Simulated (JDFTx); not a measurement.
# CoO (Fm-3m) in JDFTx: further runs

The runs below take CoO through equation of state, band structure, with PBEsol.

All numbers are computed with JDFTx 1.7.0 (patched build); they aren't measurements. Logs are shortened: lines on timing, memory, paths and dates and some standing lists are left out, and cuts for length are marked. The log counts tension as positive stress, the text compression.

### 1 The structure

The structure is cubic, space group Fm-3m (No. 225). Conventional cell: a = 4.263 Å, b = 4.263 Å, c = 4.263 Å, α = 90.00°, β = 90.00°, γ = 90.00°. Around Co (site symmetry m-3m) lie 6 O at 2.13 Å. O (site symmetry m-3m) has 6 Co at 2.13 Å as nearest neighbours.

### 2 Equation of state, PBEsol, collinear spin, ferromagnetic start, 9.10 Å³/atom (volume scaled by 0.94)

CoO.in reads:

```
lattice Face-Centered Cubic 7.8914501520
coords-type Lattice
ion Co     0.0000000000     0.0000000000     0.0000000000 1
ion O      0.5000000000     0.5000000000     0.5000000000 1

ion-species pseudo/Co.upf
ion-species pseudo/O.upf
elec-cutoff 48 384
elec-ex-corr gga-PBEsol
kpoint-folding 11 11 11
elec-smearing Fermi 0.0018374661
elec-n-bands 19
spintype z-spin
initial-magnetic-moments Co 2
elec-initial-magnetization 2 no
electronic-SCF nIterations 100 energyDiffThreshold 1e-09
electronic-minimize nIterations 30 energyDiffThreshold 1e-7
forces-output-coords Cartesian

dump-name run.$VAR
dump End Ecomponents EigStats BandEigs Kpoints Forces Stress
```

Potentials or basis: PseudoDojo-SR-PBEsol-0.4.1-standard with smoothed tails.

Command:

```console
> jdftx -c 1 -i CoO.in -o CoO.out
```

What it wrote:

```text
*************** JDFTx 1.7.0 (patched build) ***************

[... 9 lines left out ...]
---------- Initializing the Grid ----------
R =
[            0      3.94573      3.94573  ]
[      3.94573            0      3.94573  ]
[      3.94573      3.94573            0  ]
unit cell volume = 122.86
G =
[  -0.796202   0.796202   0.796202  ]
[   0.796202  -0.796202   0.796202  ]
[   0.796202   0.796202  -0.796202  ]
Minimum fftbox size, Smin = [  52  52  52  ]
Chosen fftbox size, S = [  54  54  54  ]

---------- Initializing tighter grid for wavefunction operations ----------
R =
[            0      3.94573      3.94573  ]
[      3.94573            0      3.94573  ]
[      3.94573      3.94573            0  ]
unit cell volume = 122.86
G =
[  -0.796202   0.796202   0.796202  ]
[   0.796202  -0.796202   0.796202  ]
[   0.796202   0.796202  -0.796202  ]
Minimum fftbox size, Smin = [  36  36  36  ]
Chosen fftbox size, S = [  36  36  36  ]

---------- Exchange Correlation functional ----------
Initalized PBEsol GGA exchange.
Initalized PBEsol GGA correlation.

---------- Setting up pseudopotentials ----------
Width of ionic core gaussian charges (only for fluid interactions / plotting) set to 0

Reading pseudopotential file 'pseudo/Co.upf':
  'Co' pseudopotential, 'PBESOL' functional
  Generated using ONCVPSP code by D. R. Hamann
  17 valence electrons, 4 orbitals, 6 projectors, 1001 radial grid points, with lMax = 2
    3S    l: 0   occupation:  2.0   eigenvalue: -3.753490
    3P    l: 1   occupation:  6.0   eigenvalue: -2.407467
    3D    l: 2   occupation:  7.0   eigenvalue: -0.302441
    4S    l: 0   occupation:  2.0   eigenvalue: -0.201732
  Core radius for overlap checks: 1.60 bohrs.

Reading pseudopotential file 'pseudo/O.upf':
  'O' pseudopotential, 'PBESOL' functional
  Generated using ONCVPSP code by D. R. Hamann
  6 valence electrons, 2 orbitals, 5 projectors, 936 radial grid points, with lMax = 2
    2S    l: 0   occupation:  2.0   eigenvalue: -0.874950
    2P    l: 1   occupation:  4.0   eigenvalue: -0.329796
  Core radius for overlap checks: 1.39 bohrs.

Initialized 2 species with 2 total atoms.

Folded 1 k-points by 11x11x11 to 1331 k-points.

---------- Setting up k-points, bands, fillings ----------
Reduced to 56 k-points under symmetry.
Computing the number of bands and number of electrons
Calculating initial fillings.
nElectrons:  23.000000   nBands: 19   nStates: 112

----- Setting up reduced wavefunction bases (one per k-point) -----
average nbasis = 1951.380 , ideal nbasis = 1951.490

---------- Setting up ewald sum ----------
Optimum gaussian width for ewald sums = 1.792080 bohr.
Real space sum over 1331 unit cells with max indices [  5  5  5  ]
Reciprocal space sum over 2197 terms with max indices [  6  6  6  ]

---------- Allocating electronic variables ----------
Initializing wave functions:  linear combination of atomic orbitals
Note: number of bands (19) exceeds available atomic orbitals (14)
Co (M=2) pseudo-atom majority spin occupations:   s ( 1 0.5 )  p ( 3 )  d ( 5 )
Co (M=2) pseudo-atom minority spin occupations:   s ( 1 0 )  p ( 3 )  d ( 3.5 )
O pseudo-atom occupations:   s ( 2 )  p ( 4 )
	FillingsUpdate:  mu: +1.198943793  nElectrons: 23.000000  magneticMoment: [ Abs: 0.14730  Tot: +0.14643 ]
LCAOMinimize: Iter:   0  F: -149.7576996313595430  |grad|_K:  1.935e-02  alpha:  1.000e+00
	FillingsUpdate:  mu: +1.158443456  nElectrons: 23.000000  magneticMoment: [ Abs: 0.13329  Tot: +0.13329 ]
LCAOMinimize: Iter:   1  F: -155.0953631609662295  |grad|_K:  1.578e-02  alpha:  3.193e-01  linmin: -1.874e-01  cgtest:  5.163e-01
	FillingsUpdate:  mu: +0.612654816  nElectrons: 23.000000  magneticMoment: [ Abs: 2.01588  Tot: +2.01588 ]
[... 27 lines of inner loops ...]
LCAOMinimize: Iter:  12  F: -158.3367066581070617  |grad|_K:  5.440e-06  alpha:  2.761e-01  linmin: -9.267e-06  cgtest: -5.271e-04
	FillingsUpdate:  mu: +0.578798233  nElectrons: 23.000000  magneticMoment: [ Abs: 2.87179  Tot: +2.86246 ]
LCAOMinimize: Iter:  13  F: -158.3367071393990670  |grad|_K:  1.190e-06  alpha:  8.051e-01  linmin:  1.224e-03  cgtest: -5.066e-03
LCAOMinimize: Converged (|Delta F|<1.000000e-06 for 2 iters).

-------- Electronic minimization -----------
Will mix electronic density at each iteration.
	FillingsUpdate:  mu: +0.578798233  nElectrons: 23.000000  magneticMoment: [ Abs: 2.87179  Tot: +2.86246 ]
	FillingsUpdate:  mu: +0.576889726  nElectrons: 23.000000  magneticMoment: [ Abs: 2.87179  Tot: +2.86246 ]
SCF: Cycle:  0   F: -158.359941459333839   dF: -2.323e-02   |Residual|: 7.416e-02   |deigs|: 7.436e-02
	FillingsUpdate:  mu: +0.560796393  nElectrons: 23.000000  magneticMoment: [ Abs: 2.87489  Tot: +2.85992 ]
SCF: Cycle:  1   F: -158.362466206587897   dF: -2.525e-03   |Residual|: 1.896e-02   |deigs|: 1.650e-02
	FillingsUpdate:  mu: +0.562222001  nElectrons: 23.000000  magneticMoment: [ Abs: 2.85378  Tot: +2.83837 ]
SCF: Cycle:  2   F: -158.362568126339085   dF: -1.019e-04   |Residual|: 1.741e-02   |deigs|: 2.553e-03
	FillingsUpdate:  mu: +0.561537968  nElectrons: 23.000000  magneticMoment: [ Abs: 2.87518  Tot: +2.86027 ]
SCF: Cycle:  3   F: -158.362692294698519   dF: -1.242e-04   |Residual|: 5.233e-03   |deigs|: 1.084e-03
	FillingsUpdate:  mu: +0.561946869  nElectrons: 23.000000  magneticMoment: [ Abs: 2.88783  Tot: +2.87075 ]
SCF: Cycle:  4   F: -158.362697097283984   dF: -4.803e-06   |Residual|: 1.696e-03   |deigs|: 3.980e-04
	FillingsUpdate:  mu: +0.561948960  nElectrons: 23.000000  magneticMoment: [ Abs: 2.88848  Tot: +2.87137 ]
SCF: Cycle:  5   F: -158.362697099266597   dF: -1.983e-09   |Residual|: 1.001e-03   |deigs|: 1.358e-04
	FillingsUpdate:  mu: +0.561955992  nElectrons: 23.000000  magneticMoment: [ Abs: 2.88559  Tot: +2.86881 ]
SCF: Cycle:  6   F: -158.362697360596115   dF: -2.613e-07   |Residual|: 3.234e-04   |deigs|: 1.759e-03
	FillingsUpdate:  mu: +0.562004810  nElectrons: 23.000000  magneticMoment: [ Abs: 2.88499  Tot: +2.86819 ]
SCF: Cycle:  7   F: -158.362697386148426   dF: -2.555e-08   |Residual|: 1.148e-04   |deigs|: 7.734e-04
	FillingsUpdate:  mu: +0.561992061  nElectrons: 23.000000  magneticMoment: [ Abs: 2.88522  Tot: +2.86843 ]
SCF: Cycle:  8   F: -158.362697391466099   dF: -5.318e-09   |Residual|: 5.426e-05   |deigs|: 1.701e-04
	FillingsUpdate:  mu: +0.561989907  nElectrons: 23.000000  magneticMoment: [ Abs: 2.88514  Tot: +2.86836 ]
SCF: Cycle:  9   F: -158.362697391964957   dF: -4.989e-10   |Residual|: 1.666e-05   |deigs|: 8.917e-05
	FillingsUpdate:  mu: +0.561991706  nElectrons: 23.000000  magneticMoment: [ Abs: 2.88511  Tot: +2.86833 ]
SCF: Cycle: 10   F: -158.362697392095100   dF: -1.301e-10   |Residual|: 3.469e-06   |deigs|: 6.013e-05
SCF: Converged (|Delta E|<1.000000e-09 for 2 iters).

Setting wave functions to eigenvectors of Hamiltonian

# Stress tensor in Cartesian coordinates [Eh/a0^3]:
[  2.16601e-05            0            0  ]
[            0  2.16601e-05            0  ]
[            0            0  2.16601e-05  ]

# Ionic positions in lattice coordinates:
ion Co   0.000000000000000   0.000000000000000   0.000000000000000 1
ion O   0.500000000000000   0.500000000000000   0.500000000000000 1

# Forces in Cartesian coordinates:
force Co  -0.000000000000000   0.000000000000000   0.000000000000000 1
force O   0.000000000000000   0.000000000000000   0.000000000000000 1

# Energy components:
   Eewald =     -108.4962617524653581
       EH =       44.2803607749658283
     Eloc =     -130.4710361382330177
      Enl =      -21.8379238361361168
      Exc =      -31.9704072476340002
 Exc_core =       10.9079079821529543
       KE =       79.2257966273511585
-------------------------------------
     Etot =     -158.3615635899985818
       TS =        0.0011338020965276
-------------------------------------
        F =     -158.3626973920951002

IonicMinimize: Iter:   0  F: -158.362697392095100  |grad|_K:  7.839e-42
IonicMinimize: Converged (|grad|_K<1.000000e-04).

#--- Lowdin population analysis ---
# oxidation-state Co +1.087
# magnetic-moments Co +2.483
# oxidation-state O -0.961
# magnetic-moments O +0.392

Dumping 'run.eigStats' ...
	eMin: -2.981757 at state 0 ( [ +0.000000 +0.000000 +0.000000 ] spin 1 )
	HOMO: +0.561561 at state 83 ( [ +0.000000 +0.272727 -0.454545 ] spin -1 )
	mu  : +0.561992
	LUMO: +0.562071 at state 101 ( [ +0.090909 +0.272727 -0.181818 ] spin -1 )
	eMax: +1.643933 at state 86 ( [ +0.000000 +0.363636 +0.363636 ] spin -1 )
	HOMO-LUMO gap: +0.000510
	Optical gap  : +0.000676 at state 101 ( [ +0.090909 +0.272727 -0.181818 ] spin -1 )
Done!
```

Run time: 3.5 min. Hardware: 1 thread of Arm Neoverse V2, shared host; peak memory 0.21 GiB.

Results:

```yaml
Free_energy: -4309.2685 eV
Pressure: -0.6 GPa
Band_gap_on_the_k_mesh: none (metal or under the smearing width)
Net_moment: 2.87 μB per cell
Absolute_moment: 2.89 μB per cell
Site_moments: Co +2.48; O +0.39 μB
Loewdin_charges: Co +1.09; O -0.96 e
```

Caveat: a cell with one magnetic atom can't hold antiferromagnetic order, which such compounds often take; semilocal functionals often make such compounds metallic where correlation or magnetic order opens a gap, which also shifts bond lengths.

### 3 Equation of state, PBEsol, collinear spin, ferromagnetic start, 9.30 Å³/atom (volume scaled by 0.96)

Edit CoO.in of step 2 so:

```diff
@@ -1,2 +1,2 @@
-lattice Face-Centered Cubic 7.8914501520
+lattice Face-Centered Cubic 7.9470255758
 coords-type Lattice
@@ -20,2 +20,2 @@
 dump-name run.$VAR
-dump End Ecomponents EigStats BandEigs Kpoints Forces Stress
+dump End Ecomponents EigStats BandEigs Kpoints Forces Stress ElecDensity Dtot
```

Potentials or basis: PseudoDojo-SR-PBEsol-0.4.1-standard with smoothed tails.

Command:

```console
> jdftx -c 1 -i CoO.in -o CoO.out
```

It took 3.9 min on 1 thread of Arm Neoverse V2, shared host; peak memory 0.22 GiB.

Results (log left out):

```
Free energy            : -4309.2626 eV
Pressure               : -4.4 GPa
Band gap on the k mesh : none (metal or under the smearing width)
Net moment             : 2.92 μB per cell
Absolute moment        : 2.94 μB per cell
Site moments           : Co +2.52; O +0.41 μB
Loewdin charges        : Co +1.09; O -0.97 e
```

Caveat: a cell with one magnetic atom can't hold antiferromagnetic order, which such compounds often take; semilocal functionals often make such compounds metallic where correlation or magnetic order opens a gap, which also shifts bond lengths.

### 4 Equation of state, PBEsol, collinear spin, ferromagnetic start, 9.49 Å³/atom (volume scaled by 0.98)

Edit CoO.in of step 3 so:

```diff
@@ -1,2 +1,2 @@
-lattice Face-Centered Cubic 7.9470255758
+lattice Face-Centered Cubic 8.0018343805
 coords-type Lattice
```

Command:

```console
> jdftx -c 1 -i CoO.in -o CoO.out
```

Wall time 3.9 min (1 thread of Arm Neoverse V2, shared host); peak memory 0.22 GiB.

The run converged. Its results:

```
Free energy            : -4309.2479 eV
Pressure               : -7.8 GPa
Band gap on the k mesh : none (metal or under the smearing width)
Net moment             : 2.96 μB per cell
Absolute moment        : 2.98 μB per cell
Site moments           : Co +2.56; O +0.41 μB
Loewdin charges        : Co +1.10; O -0.97 e
```

Caveat: a cell with one magnetic atom can't hold antiferromagnetic order, which such compounds often take; semilocal functionals often make such compounds metallic where correlation or magnetic order opens a gap, which also shifts bond lengths.

### 5 Equation of state, PBEsol, collinear spin, ferromagnetic start, 9.68 Å³/atom

Edit CoO.in of step 4 so:

```diff
@@ -1,2 +1,2 @@
-lattice Face-Centered Cubic 8.0018343805
+lattice Face-Centered Cubic 8.0559024693
 coords-type Lattice
```

Command:

```console
> jdftx -c 1 -i CoO.in -o CoO.out
```

Wall time 4 min (1 thread of Arm Neoverse V2, shared host); peak memory 0.22 GiB.

Results (log left out):

```
Free energy            : -4309.2251 eV
Pressure               : -11.1 GPa
Band gap on the k mesh : none (metal or under the smearing width)
Net moment             : 2.98 μB per cell
Absolute moment        : 3.00 μB per cell
Site moments           : Co +2.57; O +0.42 μB
Loewdin charges        : Co +1.10; O -0.98 e
```

Caveat: a cell with one magnetic atom can't hold antiferromagnetic order, which such compounds often take; semilocal functionals often make such compounds metallic where correlation or magnetic order opens a gap, which also shifts bond lengths.

### 6 Equation of state, PBEsol, collinear spin, ferromagnetic start, 9.88 Å³/atom (volume scaled by 1.02)

Edit CoO.in of step 5 so:

```diff
@@ -1,2 +1,2 @@
-lattice Face-Centered Cubic 8.0559024693
+lattice Face-Centered Cubic 8.1092543715
 coords-type Lattice
```

Potentials or basis: PseudoDojo-SR-PBEsol-0.4.1-standard with smoothed tails.

Command:

```console
> jdftx -c 1 -i CoO.in -o CoO.out
```

Run time: 3.7 min. Hardware: 1 thread of Arm Neoverse V2, shared host; peak memory 0.23 GiB.

It converged, with:

```yaml
Free_energy: -4309.1947 eV
Pressure: -14.1 GPa
Band_gap_on_the_k_mesh: none (metal or under the smearing width)
Net_moment: 2.99 μB per cell
Absolute_moment: 3.01 μB per cell
Site_moments: Co +2.58; O +0.42 μB
Loewdin_charges: Co +1.11; O -0.98 e
```

Caveat: a cell with one magnetic atom can't hold antiferromagnetic order, which such compounds often take; semilocal functionals often make such compounds metallic where correlation or magnetic order opens a gap, which also shifts bond lengths.

### 7 Equation of state, PBEsol, collinear spin, ferromagnetic start, 10.07 Å³/atom (volume scaled by 1.04)

Edit CoO.in of step 6 so:

```diff
@@ -1,2 +1,2 @@
-lattice Face-Centered Cubic 8.1092543715
+lattice Face-Centered Cubic 8.1619133428
 coords-type Lattice
```

Command:

```console
> jdftx -c 1 -i CoO.in -o CoO.out
```

Run time: 4 min. Hardware: 1 thread of Arm Neoverse V2, shared host; peak memory 0.23 GiB.

It converged, with:

```yaml
Free_energy: -4309.1573 eV
Pressure: -16.8 GPa
Band_gap_on_the_k_mesh: none (metal or under the smearing width)
Net_moment: 3.00 μB per cell
Absolute_moment: 3.02 μB per cell
Site_moments: Co +2.59; O +0.41 μB
Loewdin_charges: Co +1.11; O -0.98 e
```

Caveat: a cell with one magnetic atom can't hold antiferromagnetic order, which such compounds often take; semilocal functionals often make such compounds metallic where correlation or magnetic order opens a gap, which also shifts bond lengths.

### 8 Equation of state, PBEsol, collinear spin, ferromagnetic start, 10.27 Å³/atom (volume scaled by 1.06)

Edit CoO.in of step 7 so:

```diff
@@ -1,2 +1,2 @@
-lattice Face-Centered Cubic 8.1619133428
+lattice Face-Centered Cubic 8.2139014539
 coords-type Lattice
```

Command:

```console
> jdftx -c 1 -i CoO.in -o CoO.out
```

Wall time 4.6 min (1 thread of Arm Neoverse V2, shared host); peak memory 0.24 GiB.

Results (log left out):

```yaml
Free_energy: -4309.1137 eV
Pressure: -19.3 GPa
Band_gap_on_the_k_mesh: none (metal or under the smearing width)
Net_moment: 3.00 μB per cell
Absolute_moment: 3.02 μB per cell
Site_moments: Co +2.59; O +0.41 μB
Loewdin_charges: Co +1.11; O -0.98 e
```

Caveat: a cell with one magnetic atom can't hold antiferromagnetic order, which such compounds often take; semilocal functionals often make such compounds metallic where correlation or magnetic order opens a gap, which also shifts bond lengths.

### 9 Equation of state, PBEsol, collinear spin, ferromagnetic start

Potentials or basis: PseudoDojo-SR-PBEsol-0.4.1-standard with smoothed tails.

This step only gathers the single runs of the series.

Results:

- Equilibrium volume: 9.08 Å³/atom (rough: see the caveat)
- Bulk modulus: 187 GPa (rough)

Energy against volume, from the lowest point:
```tsv
volume (Å³/atom)	energy (meV/atom)
9.103	0.00
9.297	2.98
9.490	10.31
9.684	21.72
9.878	36.92
10.071	55.60
10.265	77.39
```

Caveat: the minimum lies near or beyond the end of the volumes run; the fit is doubtful: noisy points or a state that changes with volume.

(Continued in part 2 of 2.)
